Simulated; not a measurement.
The system is EuNiGe3.

```
Eu Ge Ni
1.0
    -2.16576    2.16576    4.90648
     2.16576   -2.16576    4.90648
     2.16576    2.16576   -4.90648
Eu Ge Ni
1 3 1
Direct
  0.00163 0.00163 0.00000
  0.58318 0.58318 0.00000
  0.74737 0.24737 0.50000
  0.24737 0.74737 0.50000
  0.34594 0.34594 0.00000
```

The cell is a database's computed one.

Base run:

```yaml
Program: an electronic-structure code
Functional: PBEsol
Potentials_or_basis: built-in PAW
Cutoff: "420 eV (not typed: the program's choice for these potentials)"
k_mesh: 9 × 9 × 9
Occupations: fermi-dirac, width 0.05 eV
Spin: collinear spin, ferromagnetic start
Starting_moments: "[7.0, 0.0, 0.0, 0.0, 1.0] μB"
```

Its results: band gap on the k mesh none (metal or under the smearing width); pressure -2.7 GPa; net moment 6.75 μB per cell; site moments Eu +6.67; Ge -0.01; Ni -0.02 μB; largest force 0.171 eV/Å.

**Question.** The run is repeated on the same cell with these changes: functional from PBEsol to PBE; occupations from fermi-dirac, width 0.05 eV to gaussian, width 0.011 eV. What comes out?

**Answer.** Band gap on the k mesh none (metal or under the smearing width); pressure 1.8 GPa; net moment 6.77 μB per cell; site moments Eu +6.69; Ge -0.01; Ni -0.02 μB; largest force 0.122 eV/Å.

Caveats: spin-orbit coupling is left out, which moves the levels of the heavy elements; without U or exact exchange the f levels are misplaced, which can close gaps and shift moments and volumes; the PAW data sets come from PBE, with cores solved anew for the run's functional, which leaves a small shift of forces and pressure (some runs).

Wall-clock times with 5 atoms in the input: PBE single point, 42 s on 2 threads of Intel Xeon Platinum 8488C (Sapphire Rapids); PBEsol band structure, 45 s on 2 threads of AMD EPYC 9R45 (Zen 5). Launch command: `dft run input.yaml --threads 2 --pin off --max-ram 5632MiB --backend cpu --events-out ev --progress --plain --runs-dir out`. The times give a sense of scale, and aren't a controlled comparison. The hosts were shared with other jobs. The program was a development build.
